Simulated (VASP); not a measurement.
A run of VASP 6.6.1:

INCAR

```
ALGO = Fast
EDIFF = 1E-6
ENCUT = 520
GGA = PS
ISIF = 2
ISMEAR = 0
LASPH = True
LCHARG = False
LREAL = False
LWAVE = False
NBANDS = 23
NELM = 100
PREC = Accurate
SIGMA = 0.1
```

KPOINTS

```
k-points
0
Gamma
  16 16 14
```

File POSCAR:

```
CrB
1.0
    1.4466946917     -3.8867467380      0.0000000000
    1.4466946917      3.8867467380      0.0000000000
    0.0000000000      0.0000000000      2.8936517610
Cr B
2 2
Direct
    0.8545375601      0.1454624399      0.7500000000
    0.1454624399      0.8545375601      0.2500000000
    0.5652300355      0.4347699645      0.7500000000
    0.4347699645      0.5652300355      0.2500000000
```

Potentials or basis: VASP PAW PBE potentials, release 64 (Cr_pv, B).

Command:

```console
$ cat potpaw_PBE.64/Cr_pv/POTCAR potpaw_PBE.64/B/POTCAR > POTCAR
$ mpirun -np 1 vasp_std > vasp.out
```

Hardware: 1 thread of Intel(R) Xeon(R) Platinum 8488C (Sapphire Rapids) (shared host).

Q: How long does it take, and how much memory?

A: It took 6.5 min on 1 thread of Intel(R) Xeon(R) Platinum 8488C (Sapphire Rapids), with other jobs on the host, peak memory 0.46 GiB. Counts: scf iterations 16, k points 584.
